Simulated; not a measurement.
Input and command of a calculation (plane waves; scalar-relativistic PAW potentials unless the input names others):

```yaml
crystal:
  lattice:
    - [6.958264032, 0.0, 0.0]
    - [-3.479132016, 6.0260334179, 0.0]
    - [0.0, 0.0, 3.9236442693]
  atoms:
    - { symbol: "Y", position: [0.0, 0.5840868411, 0.0] }
    - { symbol: "Y", position: [0.5840868411, 0.0, 0.0] }
    - { symbol: "Y", position: [0.4159131589, 0.4159131589, 0.0] }
    - { symbol: Al, position: [0.2348549182, 0.0, 0.5] }
    - { symbol: Al, position: [0.7651450818, 0.7651450818, 0.5] }
    - { symbol: Al, position: [0.0, 0.2348549182, 0.5] }
    - { symbol: Ni, position: [0.6666666667, 0.3333333333, 0.5] }
    - { symbol: Ni, position: [0.0, 0.0, 0.0] }
    - { symbol: Ni, position: [0.3333333333, 0.6666666667, 0.5] }
basis:
  ecutwfc: 420
kpoints:
  mp_grid: { grid: [6, 6, 10] }
hamiltonian:
  xc: pbe
scf:
  occupations: { method: gaussian, width: 0.1 }
  max_iter: 5
output:
  forces: true
  eigenvalues: true
  stress: true
```

```bash
dft run input.yaml --threads 1 --pin off --max-ram 2560MiB --backend cpu --events-out ev --progress --plain --runs-dir out
```

Abridged log:
```
Basis set: ecut = 420 eV, 3247 PW (Γ), exchange–correlation on 96×96×54 points (8 copies of the dense FFT grid, shifted against one another)
Bands: 58, of which v1, the nominal top of the filled ones, is band 48 counted from 1 (47 counted from 0)
Symmetry: 12 space group operations
k-points: 42 of 360 (time reversal used)
SCF iter   1: F=—  HF=-30683.159171 eV  |F-HF|=—  |Δ(HF+E_count)|=         —  Δρ=7.59e-3  dr2=1.17e-1  ethr=1.77e-3  ⟨swp⟩=6.4  Hψ=9388  notcnv=0
SCF iter   2: F=—  HF=-30683.155389 eV  |F-HF|=—  |Δ(HF+E_count)|=   3.78e-3  Δρ=2.12e-3  dr2=2.13e-2  ethr=1.22e-4  ⟨swp⟩=1.1  Hψ=2817  notcnv=0
SCF iter   3: F=—  HF=-30683.153618 eV  |F-HF|=—  |Δ(HF+E_count)|=   1.77e-3  Δρ=1.06e-3  dr2=5.35e-3  ethr=2.22e-5  ⟨swp⟩=6.6  Hψ=13228  notcnv=0
SCF iter   4: F=—  HF=-30683.153153 eV  |F-HF|=—  |Δ(HF+E_count)|=   4.64e-4  Δρ=1.86e-4  dr2=1.01e-4  ethr=5.58e-6  ⟨swp⟩=4.5  Hψ=11082  notcnv=0
SCF iter   5: F=—  HF=-30683.153067 eV  |F-HF|=—  |Δ(HF+E_count)|=   8.60e-5  Δρ=1.10e-4  dr2=1.62e-5  ethr=1.05e-7  ⟨swp⟩=3.2  Hψ=11010  notcnv=0
```

Problem. What should be changed?

Solution. The fault is too few SCF iterations (scf.max_iter: not typed → 5, the first being the value of the sound run). Setting it back cures it. The log, from which this was withheld above, says: «Error: did not converge after 5 iterations: dr2 = 1.62e-5 (threshold 1.00e-7), under the density mixer `msr1`, which `scf.mixing.algorithm: auto` chose by the deck's other keys (type `scf.mixing.algorithm: msr1` to keep it); raise `scf.max_iter`, which need not help a stalled SCF, or adjust the mixing (`scf.mixing`) or, under a smearing, its width (`scf.occupations.width` …» The run stopped without converging. A reference run on usual settings, whose relaxation ended at this geometry, converged, and the end of its own relaxation has pressure 0.01 GPa, largest force 0.006 eV/Å, no gap on the mesh.

The run took 56 s on 1 thread of Arm Neoverse V1 (shared host), peak memory 0.53 GiB.